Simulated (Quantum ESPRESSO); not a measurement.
SiO2 in Quantum ESPRESSO: the effect of target pressure

Crystal: SiO2.

```xyz
6
Lattice="4.2332 0.0000 0.0000 0.0000 4.2332 0.0000 0.0000 0.0000 2.6935" Properties=species:S:1:pos:R:3 pbc="T T T"
Si    0.0000    0.0000    0.0000
Si    2.1166    2.1166    1.3467
O     3.4155    0.8177    1.3467
O     1.2989    1.2989    0.0000
O     0.8177    3.4155    1.3467
O     2.9343    2.9343    0.0000
```

The cell comes from a database or a generator and needn't be the stable form of this composition.

Alike in all runs:

```yaml
Program: Quantum ESPRESSO 7.5
Task: phonons
Functional: PBE
Potentials_or_basis: PseudoDojo 0.4.1 SR PBE standard
Cutoff: 1143 eV
Density_cutoff: 4572 eV
k_mesh: 4 × 4 × 6, shifted
Occupations: fermi-dirac, width 0.05 eV
Spin: no spin polarisation
```

Each run relaxes the cell or the atoms first.

| target pressure | relaxed volume (Å³/atom) | dielectric constant (mean) | highest phonon frequency (cm⁻¹) |
| --- | --- | --- | --- |
| -3 GPa | 8.11 | 3.44 | 895 |
| 0 GPa | ? | ? | ? |
| 3 GPa | 7.93 | 3.41 | 922 |
| 8 GPa | 7.79 | 3.39 | 942 |
| 15 GPa | 7.62 | 3.36 | 970 |

What does the run with target pressure 0 GPa give?

Relaxed volume 8.01 Å³/atom; dielectric constant 3.43 mean; highest phonon frequency 908 cm⁻¹.

Worked out: In Murnaghan's law V^(-B') rises as a straight line in P. The other rows fit best with B' = 4.3, V0 = 8.02 Å³/atom and B0 = 264 GPa, which gives 8.02 Å³/atom at 0 GPa, against the run's 8.01. A straight line through the other rows of the dielectric constant, of slope -0.00441  per GPa, gives 3.43 , against the run's 3.43. A straight line through the other rows of the highest phonon frequency, of slope 4.15 cm⁻¹ per GPa, gives 908 cm⁻¹, against the run's 908.

Caveats: before the sum rule the acoustic modes lie tens of cm⁻¹ from zero, a sign that the density grid also shifts the optical modes; the cell is more than 3 GPa from zero pressure, which shifts response properties (some runs).

Time and hardware: 5 timed runs behind this (PBE phonon) took 7.7 to 8.2 min of wall time each (median 7.8 min), on 4 MPI ranks of Intel Xeon at 2.5 GHz (Skylake/Cascade Lake). The hosts were shared, so the times are rough.
